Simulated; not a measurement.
The crystal of CoGe (C2/m), relaxed at this level, has 13.39 Å³/atom and no gap on the mesh:

Space group C2/m (No. 12). a = 11.718 Å, b = 3.759 Å, c = 4.928 Å, α = 90.00°, β = 99.29°, γ = 90.00°
```tsv
atom	site	symmetry	x	y	z
Co	2a	2/m	0.0000	0.0000	0.0000
Co	2c	2/m	0.0000	0.0000	0.5000
Co	4i	m	0.3040	0.5000	0.6743
Ge	4i	m	0.3167	0.5000	0.1824
Ge	4i	m	0.0688	0.5000	0.2801
```

In a supercell of 16 atoms, Co and Ge atoms were exchanged at random. Each cell was relaxed without symmetry on coarser meshes and computed once more; the crystal stands on its own mesh of 10×10×8. Level of theory: DFT PBE, scalar-relativistic, plane waves, PAW.

Settings: cutoff 420 eV, Γ-centred mesh 3×4×4 on the computed 16-atom cell, Gaussian smearing of 0.10 eV; collinear spin from starting moments 0 0 0 3 3 0 3 3 0 3 3 0 0 0 3 3 μB. Other cells take the settings in the table.

The relaxation ran on 2×2×2 (shifted) k points with a smearing of 0.1 eV, from sites shaken by 0.02 Å.

The crystal carries 0.00 μB/atom; crystal and cells may differ in magnetic order, which the energies include.

**Question.** How do energy, volume and gap follow the disorder?

**Answer.** One draw a row:

```json
{"pairs exchanged": "2", "E − E(crystal) (meV/atom)": "221.1", "per exchange (eV)": "1.77", "V/V(crystal)": "1.042", "gap on mesh (eV)": "0.00", "k mesh": "4×4×5", "P (GPa)": "0.1", "largest force (eV/Å)": "0.14", "relaxation": "whole"}
{"pairs exchanged": "4", "E − E(crystal) (meV/atom)": "162.6", "per exchange (eV)": "0.65", "V/V(crystal)": "1.013", "gap on mesh (eV)": "0.00", "k mesh": "3×4×4", "P (GPa)": "-0.9", "largest force (eV/Å)": "0.38", "relaxation": "stopped early"}
```

In the cells with 2 and 4 exchanged, atoms moved by over 0.9 Å or the cell stretched by over 10 %: the lattice didn't survive, so the figure per defect isn't a defect energy.

The k mesh is coarse.

Cost: 4 runs of about 2.6 core-hours in all (earlier runs that led there not counted), on Arm Neoverse V1 (shared hosts).